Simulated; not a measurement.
**YMn$_{2}$Si$_{2}$**

```
Y Mn Si
1.0
    -1.96200    1.96200    5.22850
     1.96200   -1.96200    5.22850
     1.96200    1.96200   -5.22850
Y Mn Si
1 2 2
Direct
  0.00000 0.00000 0.00000
  0.75000 0.25000 0.50000
  0.25000 0.75000 0.50000
  0.37500 0.37500 0.00000
  0.62500 0.62500 0.00000
```

Atoms are numbered in the order listed.

Conventional cell: a = 3.924 Å, b = 3.924 Å, c = 10.457 Å, α = 90.00°, β = 90.00°, γ = 90.00°. Y (atom 1) is surrounded by 8 Si at 3.07 Å and 8 Mn at 3.27 Å. Mn (atom 2) has 4 Si at 2.36 Å as nearest neighbours. Around Si (atom 4) lie 4 Mn at 2.36 Å and 1 Si at 2.61 Å.

The cell comes from COD entry 1539059, which wasn't checked; take it as a given geometry. Its inner coordinates are ideal values, not refined ones.

Other magnetic orders may lie lower; this is the state that the run reached.

All numbers are computed: DFT, PBE, all-electron LAPW, scalar-relativistic; DFT, PBE, PAW with the program's default frozen-core files, scalar-relativistic; DFT, PBE, all-electron PAW with datasets made for the crystal, scalar-relativistic.

For LAPW: a Γ-centred 8×8×10 k mesh, Fermi–Dirac smearing of 0.03 eV, basis error target 1 meV/atom, spin-polarised from start moments Mn2 4, Mn3 4 μB; this mesh doesn't keep the crystal's whole symmetry, which leaves small spurious terms. PAW takes a cutoff of 420 eV at this cell. The crystal-made all-electron datasets (AE datasets) take a cutoff of 300 eV at this cell. The runs share mesh, smearing and spin set-up. Values come from LAPW unless marked.

```
Pressure at this cell                                                                                                  : -2.79 GPa
Band gap                                                                                                               : none: bands cross the Fermi level, a metal
Stress xx, yy, zz (compression positive)                                                                               : -2.52, -2.52, -3.32 GPa
Largest force                                                                                                          : 0.533 eV/Å on Si4
Moment of the cell                                                                                                     : 3.57 μB
Moments in the spheres                                                                                                 : Y1 -0.05, Mn2 1.92, Si4 -0.07 μB
Density of states at the Fermi level (0.2 eV bin)                                                                      : 2.82 states/eV per cell
Löwdin charges (with 0.45 e of the cell spilling out of the atomic basis, so their sizes and signs hang on that basis) : Y1 0.31, Mn2 0.52, Si4 -0.45 e
Bader charges (from the PAW run)                                                                                       : Y1 +1.62, Mn2 +0.04, Si4 -0.85 e
Contact hyperfine fields (crystal-made datasets)                                                                       : Y1 -7.0, Mn2 -9.1, Si4 -6.5 T, core polarisation included, positive along the moment of the spin-up electrons
Volume per atom                                                                                                        : 16.10 Å³
```

Cost: 3 timed runs behind this (inputs of 5 atoms) took 1.7 to 6.4 min of wall time each, on 2 threads (processor not recorded). The program was a development build.
